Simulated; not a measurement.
# ScF3 (Pm-3m): relaxation of cell and atoms with revPBE+D3(BJ)

Aim: the relaxation of cell and atoms of ScF3 with revPBE+D3(BJ).

Everything below comes from runs of the program. Logs are shortened: lines on timing, memory, paths and dates and some standing lists are left out, and cuts for length are marked.

## 1. The crystal as given

Symmetry: Pm-3m, No. 221, cubic system. The conventional cell has a = 4.012 Å, b = 4.012 Å, c = 4.012 Å, α = 90.00°, β = 90.00°, γ = 90.00°. Sc (site symmetry m-3m) is surrounded by 6 F at 2.01 Å. F (site symmetry 4/mmm) has 2 Sc at 2.01 Å as nearest neighbours.

## 2. Relaxation of cell and atoms, revPBE+D3(BJ)

input.yaml

```yaml
crystal:
  lattice:
    - [4.01245, 0.0, 0.0]
    - [0.0, 4.01245, 0.0]
    - [0.0, 0.0, 4.01245]
  atoms:
    - { symbol: Sc, position: [0.0, 0.0, 0.0] }
    - { symbol: F, position: [0.0, 0.0, 0.5] }
    - { symbol: F, position: [0.0, 0.5, 0.0] }
    - { symbol: F, position: [0.5, 0.0, 0.0] }
hamiltonian:
  xc: revpbe
  pseudopotentials: { kind: paw }
  dispersion: d3bj
kpoints:
  mp_grid: { grid: [7, 7, 7] }
scf:
  occupations: { method: fermi_dirac, width: 0.05 }
output:
  forces: true
  stress: true
relax:
  f_tol: 0.01
  max_steps: 40
  cell: { stress_tol: 0.05 }
```

Potentials or basis: built-in PAW.

Command:

```sh
$ dft run input.yaml --threads 2 --pin off --max-ram 5120MiB --backend cpu --events-out ev --progress --plain --runs-dir out
```

What it wrote:

```text
Warning: RAYON_NUM_THREADS=2 ignored (pool sized by the plan → 2); use --threads N
Engine: dft, aarch64-unknown-linux-gnu
Pseudopotentials: kind: paw
Pseudopotential: Sc, paw, valence charge 11, recommended cutoff 420 eV (normal), Sc.paw
Pseudopotential: F, paw, valence charge 7, recommended cutoff 420 eV (normal), F.paw
Functional definition: revPBE
  parameter kappa = 1.245
  parameter beta = 0.06672455060314922
  exchange = pbe_x(kappa = kappa, mu = beta*pi^2/3)
  correlation = pbe_c(beta = beta)
Crystal: 4 atoms, lattice volume = 64.599 Å³
Basis set: ecut = 420 eV, 1237 PW (Γ), exchange–correlation on 54×54×54 points (8 copies of the dense FFT grid, shifted against one another)
Bands: 20, of which v1, the nominal top of the filled ones, is band 16 counted from 1 (15 counted from 0)
Symmetry: 48 space group operations
Space group: Pm-3m (ITA 221), of the structure as read, at distance tolerance 4.0e-5 Å
k-points: 20 of 343
Non-local potential: Sc, projectors of the file, l = 0: 3, l = 1: 2, l = 2: 3, l = 3: 1
Non-local potential: F, projectors of the file, l = 0: 2, l = 1: 2, l = 2: 1
PAW form: soft (Blöchl's): semilocal exchange-correlation on the pseudo side does not see the compensation charge
PAW frozen core: Sc, regenerated for the run's functional, and the local potential with it (the file was generated under x = pbe(κ = 0.804, μ = 0.2195149727645171), c = pbe(β = 0.06672455060314922))
PAW frozen core: F, regenerated for the run's functional, and the local potential with it (the file was generated under x = pbe(κ = 0.804, μ = 0.2195149727645171), c = pbe(β = 0.06672455060314922))
PAW one-centre angular grid: Sc, 590 points (default); XC on 64 Gauss nodes
PAW one-centre angular grid: F, 110 points (default); XC on 64 Gauss nodes
Initial density: superposition of atomic densities (neutral atoms: chi_scale 0, normalization atom), corrected by the library's trained network
Initial wavefunctions: pseudopotential atomic-orbital guess
Functional: x = revpbe(κ = 1.245, μ = 0.2195149727645171), c = pbe(β = 0.06672455060314922)
SCF iter   1: F=—  HF=-4576.761358 eV  |F-HF|=—  |Δ(HF+E_count)|=         —  Δρ=3.83e-3  dr2=8.77e-3  ethr=1.77e-3  ⟨swp⟩=5.3  Hψ=1758  notcnv=0
preconditioner: auto → Resta (q_TF=auto, 2.427 Å⁻¹)  ε∞=3.1  [insulator: Δε(μ)=6.475 eV  Ē_g=17.336 eV  σ=0.050 eV  W_gap=1.00  n_scr=18 (ndim 8)  ℏωp=25.3 eV  f_vac=0.292  D(μ)=0.00/eV (n_scr^D=0)  ε∞_Penn≈3.1]
SCF iter   2: F=—  HF=-4576.760212 eV  |F-HF|=—  |Δ(HF+E_count)|=   1.15e-3  Δρ=1.82e-3  dr2=9.39e-4  ethr=2.74e-5  ⟨swp⟩=2.2  Hψ=772  notcnv=0
SCF iter   3: F=—  HF=-4576.760279 eV  |F-HF|=—  |Δ(HF+E_count)|=   6.67e-5  Δρ=7.87e-4  dr2=3.57e-4  ethr=2.93e-6  ⟨swp⟩=3.0  Hψ=685  notcnv=0
SCF iter   4: F=—  HF=-4576.760302 eV  |F-HF|=—  |Δ(HF+E_count)|=   2.34e-5  Δρ=9.94e-5  dr2=9.11e-6  ethr=1.11e-6  ⟨swp⟩=2.6  Hψ=654  notcnv=0
SCF iter   5: F=—  HF=-4576.759704 eV  |F-HF|=—  |Δ(HF+E_count)|=   5.98e-4  Δρ=6.98e-5  dr2=1.67e-6  ethr=2.85e-8  ⟨swp⟩=2.0  Hψ=720  notcnv=0
SCF iter   6: F=-4576.759702 eV  HF=-4576.759702 eV  |F-HF|=1.44e-7  |Δ(HF+E_count)|=   2.15e-6  Δρ=1.07e-5  dr2=4.54e-8  ethr=3.13e-10  ⟨swp⟩=3.1  Hψ=1765  notcnv=0
SCF 1 converged in 6 iterations: F = -4576.759702 eV  dr2 = 4.54e-8
relax step   1: F+E_penalty+E_count = -4576.75970199 eV  Δ(F+E_penalty+E_count) = +0.000e0 eV  max|allowed force component| = 8.497e-30 eV/Å  Δτ_max = 0.0000 Å  P = +3.906 GPa  Ω = 64.599 Å³  (6 SCF iters, dr2 threshold 1.00e-7 eV, accepted)
Crystal: 4 atoms, lattice volume = 66.306 Å³
Basis set: ecut = 420 eV, 1309 PW (Γ), exchange–correlation on 54×54×54 points (8 copies of the dense FFT grid, shifted against one another)
Initial density: handed on by an earlier stage of this run
Initial wavefunctions: those handed on with the density
iter 1 solved again at ethr=1.82e-5 eV; its pass at ethr=3.10e-3 eV (dr2=5.81e-3 eV) is discarded
SCF iter   1: F=—  HF=-4576.784757 eV  |F-HF|=—  |Δ(HF+E_count)|=         —  Δρ=2.25e-3  dr2=5.84e-3  ethr=1.82e-5  ⟨swp⟩=1.0  Hψ=2350  notcnv=0
preconditioner: auto → Resta (q_TF=auto, 2.416 Å⁻¹)  ε∞=3.1  [insulator: Δε(μ)=6.385 eV  Ē_g=17.179 eV  σ=0.050 eV  W_gap=1.00  n_scr=18 (ndim 8)  ℏωp=25.0 eV  f_vac=0.314  D(μ)=0.00/eV (n_scr^D=0)  ε∞_Penn≈3.1]
SCF iter   2: F=—  HF=-4576.782540 eV  |F-HF|=—  |Δ(HF+E_count)|=   2.22e-3  Δρ=1.11e-3  dr2=1.58e-3  ethr=1.82e-5  ⟨swp⟩=2.1  Hψ=651  notcnv=0
SCF iter   3: F=—  HF=-4576.781624 eV  |F-HF|=—  |Δ(HF+E_count)|=   9.17e-4  Δρ=4.29e-4  dr2=1.37e-4  ethr=4.92e-6  ⟨swp⟩=2.6  Hψ=724  notcnv=0
SCF iter   4: F=—  HF=-4576.781261 eV  |F-HF|=—  |Δ(HF+E_count)|=   3.62e-4  Δρ=3.65e-4  dr2=6.55e-5  ethr=4.28e-7  ⟨swp⟩=2.0  Hψ=700  notcnv=0
SCF iter   5: F=—  HF=-4576.781226 eV  |F-HF|=—  |Δ(HF+E_count)|=   3.55e-5  Δρ=6.69e-5  dr2=2.27e-6  ethr=2.05e-7  ⟨swp⟩=2.0  Hψ=618  notcnv=0
SCF iter   6: F=-4576.781218 eV  HF=-4576.781219 eV  |F-HF|=3.46e-7  |Δ(HF+E_count)|=   7.36e-6  Δρ=1.06e-5  dr2=5.41e-8  ethr=1.25e-9  ⟨swp⟩=4.5  Hψ=1349  notcnv=0
SCF 2 converged in 6 iterations: F = -4576.781218 eV  dr2 = 5.41e-8
relax step   2: F+E_penalty+E_count = -4576.78121826 eV  Δ(F+E_penalty+E_count) = -2.152e-2 eV  max|allowed force component| = 3.522e-30 eV/Å  Δτ_max = 0.0000 Å  P = +1.134 GPa  Ω = 66.306 Å³  energy of the carried Pulay correction = -5.046e-3 eV  (6 SCF iters, dr2 threshold 4.00e-7 eV, accepted)
Crystal: 4 atoms, lattice volume = 67.031 Å³
Basis set: ecut = 420 eV, 1357 PW (Γ), exchange–correlation on 54×54×54 points (8 copies of the dense FFT grid, shifted against one another)
iter 1 solved again at ethr=3.58e-6 eV; its pass at ethr=3.10e-3 eV (dr2=1.14e-3 eV) is discarded
SCF iter   1: F=—  HF=-4576.782404 eV  |F-HF|=—  |Δ(HF+E_count)|=         —  Δρ=9.13e-4  dr2=9.84e-4  ethr=3.58e-6  ⟨swp⟩=2.0  Hψ=2349  notcnv=0
preconditioner: auto → Resta (q_TF=auto, 2.412 Å⁻¹)  ε∞=3.1  [insulator: Δε(μ)=6.264 eV  Ē_g=17.055 eV  σ=0.050 eV  W_gap=1.00  n_scr=18 (ndim 8)  ℏωp=24.8 eV  f_vac=0.311  D(μ)=0.00/eV (n_scr^D=0)  ε∞_Penn≈3.1]
SCF iter   2: F=—  HF=-4576.782036 eV  |F-HF|=—  |Δ(HF+E_count)|=   3.68e-4  Δρ=4.55e-4  dr2=2.60e-4  ethr=3.08e-6  ⟨swp⟩=2.6  Hψ=607  notcnv=0
SCF iter   3: F=—  HF=-4576.781791 eV  |F-HF|=—  |Δ(HF+E_count)|=   2.44e-4  Δρ=1.99e-4  dr2=2.82e-5  ethr=8.12e-7  ⟨swp⟩=2.0  Hψ=700  notcnv=0
SCF iter   4: F=—  HF=-4576.781771 eV  |F-HF|=—  |Δ(HF+E_count)|=   2.05e-5  Δρ=1.24e-4  dr2=9.01e-6  ethr=8.80e-8  ⟨swp⟩=2.0  Hψ=613  notcnv=0
SCF iter   5: F=—  HF=-4576.781764 eV  |F-HF|=—  |Δ(HF+E_count)|=   6.60e-6  Δρ=3.04e-5  dr2=4.37e-7  ethr=2.82e-8  ⟨swp⟩=2.0  Hψ=619  notcnv=0
SCF iter   6: F=-4576.781763 eV  HF=-4576.781763 eV  |F-HF|=9.23e-8  |Δ(HF+E_count)|=   1.32e-6  Δρ=5.58e-6  dr2=1.45e-8  ethr=1.25e-9  ⟨swp⟩=4.0  Hψ=1275  notcnv=0
SCF 3 converged in 6 iterations: F = -4576.781763 eV  dr2 = 1.45e-8
relax step   3: F+E_penalty+E_count = -4576.78176278 eV  Δ(F+E_penalty+E_count) = -5.445e-4 eV  max|allowed force component| = 1.795e-29 eV/Å  Δτ_max = 0.0000 Å  P = +0.047 GPa  Ω = 67.031 Å³  energy of the carried Pulay correction = -7.149e-3 eV  (6 SCF iters, dr2 threshold 4.00e-7 eV, accepted)
Basis set: ecut = 420 eV, 1357 PW (Γ), exchange–correlation on 60×60×60 points (8 copies of the dense FFT grid, shifted against one another)
Initial wavefunctions: pseudopotential atomic-orbital guess (no wavefunctions were taken with the density)
iter 1 solved again at ethr=3.49e-7 eV; its pass at ethr=3.10e-3 eV (dr2=1.12e-4 eV) is discarded
SCF iter   1: F=—  HF=-4576.789244 eV  |F-HF|=—  |Δ(HF+E_count)|=         —  Δρ=4.01e-4  dr2=1.48e-5  ethr=3.49e-7  ⟨swp⟩=3.0  Hψ=2679  notcnv=0
preconditioner: auto → Resta (q_TF=auto, 2.412 Å⁻¹)  ε∞=3.1  [insulator: Δε(μ)=6.222 eV  Ē_g=17.026 eV  σ=0.050 eV  W_gap=1.00  n_scr=18 (ndim 8)  ℏωp=24.8 eV  f_vac=0.308  D(μ)=0.00/eV (n_scr^D=0)  ε∞_Penn≈3.1]
SCF iter   2: F=—  HF=-4576.790841 eV  |F-HF|=—  |Δ(HF+E_count)|=   1.60e-3  Δρ=1.76e-4  dr2=3.42e-6  ethr=4.62e-8  ⟨swp⟩=2.0  Hψ=720  notcnv=0
SCF iter   3: F=—  HF=-4576.790969 eV  |F-HF|=—  |Δ(HF+E_count)|=   1.28e-4  Δρ=6.37e-5  dr2=3.90e-7  ethr=1.07e-8  ⟨swp⟩=2.1  Hψ=558  notcnv=0
SCF iter   4: F=—  HF=-4576.790981 eV  |F-HF|=—  |Δ(HF+E_count)|=   1.26e-5  Δρ=6.64e-6  dr2=1.27e-8  ethr=1.22e-9  ⟨swp⟩=2.0  Hψ=640  notcnv=0
SCF iter   5: F=—  HF=-4576.790982 eV  |F-HF|=—  |Δ(HF+E_count)|=   1.61e-8  Δρ=1.05e-6  dr2=6.61e-10  ethr=3.98e-11  ⟨swp⟩=2.0  Hψ=624  notcnv=0
SCF iter   6: F=-4576.790982 eV  HF=-4576.790982 eV  |F-HF|=1.46e-11  |Δ(HF+E_count)|=   1.45e-9  Δρ=1.54e-7  dr2=2.69e-11  ethr=1.00e-12  ⟨swp⟩=3.0  Hψ=1707  notcnv=0
SCF 4 converged in 6 iterations: F = -4576.790982 eV  dr2 = 2.69e-11
relax step   4: F+E_penalty+E_count = -4576.79098151 eV  Δ(F+E_penalty+E_count) = -9.219e-3 eV  max|allowed force component| = 1.490e-29 eV/Å  Δτ_max = 0.0000 Å  P = +0.344 GPa  Ω = 67.031 Å³  stress off target by 3.44e-1 GPa  SCF on the basis re-selected at this cell (its energy is not comparable with the rows above)  (6 SCF iters)
basis re-selected at this cell: Δ(F+E_penalty+E_count) = -9.219e-3 eV, ΔP = +0.297 GPa vs the last step (what re-selecting the basis moved, of the pressure what is left beyond the Pulay correction that the steps carried, after the strain that the cell walked since its last selection, with what the two solves' SCF thresholds leave and, on support functions, any second-order correction that the steps lacked; it is no measure of the basis error at this ecutwfc). The dense FFT grid was sized anew with the basis: this SCF ran on 30×30×30 points, the steps before it on 27×27×27, so part of this shift can come from that change (see relax.cell in the input reference). This SCF's stress stands 3.44e-1 GPa from its target on what of the cell is left free (relax.cell.stress_tol is 5.00e-2 GPa) and its largest allowed force component is 1.49e-29 eV/Å (relax.f_tol is 1.00e-2 eV/Å): not within both, so this SCF does not close the relaxation
Crystal: 4 atoms, lattice volume = 67.263 Å³
iter 1 solved again at ethr=3.58e-7 eV; its pass at ethr=3.10e-3 eV (dr2=1.15e-4 eV) is discarded
SCF iter   1: F=—  HF=-4576.789371 eV  |F-HF|=—  |Δ(HF+E_count)|=         —  Δρ=2.85e-4  dr2=9.26e-5  ethr=3.58e-7  ⟨swp⟩=2.0  Hψ=2312  notcnv=0
preconditioner: auto → Resta (q_TF=auto, 2.411 Å⁻¹)  ε∞=3.1  [insulator: Δε(μ)=6.216 eV  Ē_g=17.010 eV  σ=0.050 eV  W_gap=1.00  n_scr=18 (ndim 8)  ℏωp=24.8 eV  f_vac=0.308  D(μ)=0.00/eV (n_scr^D=0)  ε∞_Penn≈3.1]
SCF iter   2: F=—  HF=-4576.790580 eV  |F-HF|=—  |Δ(HF+E_count)|=   1.21e-3  Δρ=1.37e-4  dr2=2.63e-5  ethr=2.89e-7  ⟨swp⟩=2.1  Hψ=578  notcnv=0
SCF iter   3: F=—  HF=-4576.790565 eV  |F-HF|=—  |Δ(HF+E_count)|=   1.43e-5  Δρ=3.59e-5  dr2=1.65e-6  ethr=8.22e-8  ⟨swp⟩=3.0  Hψ=805  notcnv=0
SCF iter   4: F=-4576.790563 eV  HF=-4576.790564 eV  |F-HF|=3.88e-7  |Δ(HF+E_count)|=   1.83e-6  Δρ=1.39e-5  dr2=1.51e-7  ethr=9.22e-10  ⟨swp⟩=4.2  Hψ=1356  notcnv=0
SCF 5 converged in 4 iterations: F = -4576.790563 eV  dr2 = 1.51e-7
relax step   5: F+E_penalty+E_count = -4576.79056321 eV  Δ(F+E_penalty+E_count) = +4.183e-4 eV  max|allowed force component| = 4.661e-29 eV/Å  Δτ_max = 0.0000 Å  P = +0.031 GPa  Ω = 67.263 Å³  energy of the carried Pulay correction = -6.870e-4 eV  (4 SCF iters, dr2 threshold 2.95e-7 eV, accepted)
iter 1 solved again at ethr=2.14e-7 eV; its pass at ethr=3.10e-3 eV (dr2=6.86e-5 eV) is discarded
SCF iter   1: F=—  HF=-4576.790275 eV  |F-HF|=—  |Δ(HF+E_count)|=         —  Δρ=4.81e-5  dr2=5.76e-7  ethr=2.14e-7  ⟨swp⟩=3.0  Hψ=2720  notcnv=0
preconditioner: auto → Resta (q_TF=auto, 2.411 Å⁻¹)  ε∞=3.1  [insulator: Δε(μ)=6.202 eV  Ē_g=17.000 eV  σ=0.050 eV  W_gap=1.00  n_scr=18 (ndim 8)  ℏωp=24.8 eV  f_vac=0.308  D(μ)=0.00/eV (n_scr^D=0)  ε∞_Penn≈3.1]
SCF iter   2: F=—  HF=-4576.791519 eV  |F-HF|=—  |Δ(HF+E_count)|=   1.24e-3  Δρ=3.26e-5  dr2=2.37e-7  ethr=1.80e-9  ⟨swp⟩=3.1  Hψ=822  notcnv=0
SCF iter   3: F=—  HF=-4576.791518 eV  |F-HF|=—  |Δ(HF+E_count)|=   2.79e-8  Δρ=1.43e-5  dr2=4.52e-8  ethr=7.42e-10  ⟨swp⟩=2.0  Hψ=583  notcnv=0
SCF iter   4: F=—  HF=-4576.791518 eV  |F-HF|=—  |Δ(HF+E_count)|=   1.28e-8  Δρ=3.50e-6  dr2=7.44e-9  ethr=1.41e-10  ⟨swp⟩=2.8  Hψ=733  notcnv=0
SCF iter   5: F=—  HF=-4576.791518 eV  |F-HF|=—  |Δ(HF+E_count)|=   1.91e-8  Δρ=9.78e-7  dr2=6.22e-10  ethr=2.33e-11  ⟨swp⟩=2.3  Hψ=643  notcnv=0
SCF iter   6: F=-4576.791518 eV  HF=-4576.791518 eV  |F-HF|=1.64e-11  |Δ(HF+E_count)|=   2.52e-9  Δρ=9.28e-8  dr2=6.57e-12  ethr=1.00e-12  ⟨swp⟩=3.0  Hψ=1686  notcnv=0
SCF 6 converged in 6 iterations: F = -4576.791518 eV  dr2 = 6.57e-12
relax step   6: F+E_penalty+E_count = -4576.79151844 eV  Δ(F+E_penalty+E_count) = -9.552e-4 eV  max|allowed force component| = 9.055e-29 eV/Å  Δτ_max = 0.0000 Å  P = +0.041 GPa  Ω = 67.263 Å³  stress off target by 4.06e-2 GPa  SCF on the basis re-selected at this cell (its energy is not comparable with the rows above)  (6 SCF iters)
basis re-selected at this cell: Δ(F+E_penalty+E_count) = -9.552e-4 eV, ΔP = +0.010 GPa vs the last step (what re-selecting the basis moved, of the pressure what is left beyond the Pulay correction that the steps carried, after the strain that the cell walked since its last selection, with what the two solves' SCF thresholds leave and, on support functions, any second-order correction that the steps lacked; it is no measure of the basis error at this ecutwfc). This SCF's stress stands 4.06e-2 GPa from its target on what of the cell is left free (relax.cell.stress_tol is 5.00e-2 GPa) and its largest allowed force component is 9.06e-29 eV/Å (relax.f_tol is 1.00e-2 eV/Å): within both
SCF converged after 6 iterations
Free energy (F): -4576.791518 eV
Harris-Foulkes:  -4576.791518 eV  (|F-HF|=1.64e-11)
Internal energy: -4576.791518 eV  (E = F + TS)
E sigma→0 (E₀):  -4576.791518 eV
Fermi energy:    2.724324 eV
--- Per-component energies (eV) ---
  E_band       = -396.310085
  E_kinetic    = 882.747539
  E_local      = -3408.023173  (includes V_loc(G=0)·N_el)
  E_nonlocal   = 293.712891
  E_hartree    = 1291.515629
  E_xc         = -346.884208
  E_vxc        = -438.504669  (∫ρ·V_xc dr)
  E_paw        = -1561.242530  (= ΣΔE_a)
  E_vpaw       = -309.280251  (= ΣTr[D̂ρ^β])
  E_aug_tail   = 0.006373  (compensation charges beyond the density's cutoff)
  E_ewald      = -1727.840996
  E_disp       = -0.695213  (pairwise vdW)
  E_core_change = -0.087831  (= ΣΔE_core)
  E_smearing   = -0.000000  (= −TS)
  E_closure    = -0.000000  (closes the sum)
  Σ components = -4576.791518   (vs F -4576.791518, Δ=0.00e0)
--- Forces (eV/Å), atoms counted from 1 ---
  atom   1  Sc     0.00000000     0.00000000    -0.00000000
  atom   2  F     -0.00000000    -0.00000000    -0.00000000
  atom   3  F      0.00000000     0.00000000     0.00000000
  atom   4  F     -0.00000000    -0.00000000    -0.00000000
  max |Σ_I F_I| component: 1.43e-28 eV/Å
--- Stress (GPa, compression-positive) ---
        0.040612       0.000000       0.000000
        0.000000       0.040612       0.000000
        0.000000       0.000000       0.040612
  P = ⅓ Tr σ = 0.0406 GPa (0.406 kbar)
--- Relaxed structure (4 steps of the walk, 4 accepted, 2 SCFs on fresh bases) ---
  F+E_penalty+E_count = -4576.79151844 eV   max|allowed force component| = 9.055e-29 eV/Å   (the final SCF, on the basis selected at the relaxed cell)
  cell:  # Å, volume = 67.2626 Å³
    - [4.066848180384496, 6.379642940782719e-34, -6.419766481290786e-35]
    - [5.73766629265364e-34, 4.066848180384496, -2.5679065925163143e-34]
    - [-6.419766481290786e-35, -2.5679065925163143e-34, 4.066848180384496]
  atoms:
    - { symbol: Sc, position: [-1.953078295864531e-38, -9.765391514820533e-40, 3.9061565892734836e-39] }
    - { symbol: F, position: [-4.2967722486896107e-38, 5.956888801127591e-38, 0.5000000000000001] }
    - { symbol: F, position: [-2.73430961373101e-38, 0.5000000000000001, -3.906156589383368e-39] }
    - { symbol: F, position: [0.5000000000000001, 4.8826957187000754e-39, -3.9061565902974533e-39] }
```

It took 5 s on 2 threads of Arm Neoverse V1, shared host; peak memory 0.33 GiB.

What came out:

| Item | Value |
| --- | --- |
| Free energy | -4576.7915 eV |
| Relaxed volume | 16.82 Å³/atom |
| Relaxed cell | a = 4.067 Å, b = 4.067 Å, c = 4.067 Å, α = 90.00°, β = 90.00°, γ = 90.00° |
| Space group after relaxing (to 0.05 Å) | Pm-3m (No. 221) |
| Energy gained by relaxing | 8.0 meV/atom |
| Ionic steps | 6 |
| Pressure after relaxing | 0.0 GPa |
| Band gap on the k mesh | 6.20 eV |

Step by step:
```tsv
step	energy change (eV)	largest force (eV/Å)	volume (Å³)
1	0.0000	0.0000	64.60
2	-0.0215	0.0000	66.31
3	-0.0221	0.0000	67.03
4	-0.0313	0.0000	67.03
5	-0.0309	0.0000	67.26
6	-0.0318	0.0000	67.26
```

Final structure:
```
CELL_PARAMETERS angstrom
4.06685 0.00000 0.00000
0.00000 4.06685 0.00000
0.00000 0.00000 4.06685
ATOMIC_POSITIONS crystal
Sc 0.00000 0.00000 0.00000
F 0.00000 0.00000 0.50000
F 0.00000 0.50000 0.00000
F 0.50000 0.00000 0.00000
```

Caveat: odd divisions of the mesh miss points on the zone boundary, where band edges often lie, so the gap on the mesh can be too wide; the plane-wave basis is chosen anew once the cell has moved, so the energies of steps on either side of that aren't comparable; the pressure holds a Pulay correction of +0.5 GPa for the finite cutoff; the PAW data sets come from PBE, with cores solved anew for the run's functional, which leaves a small shift of forces and pressure.
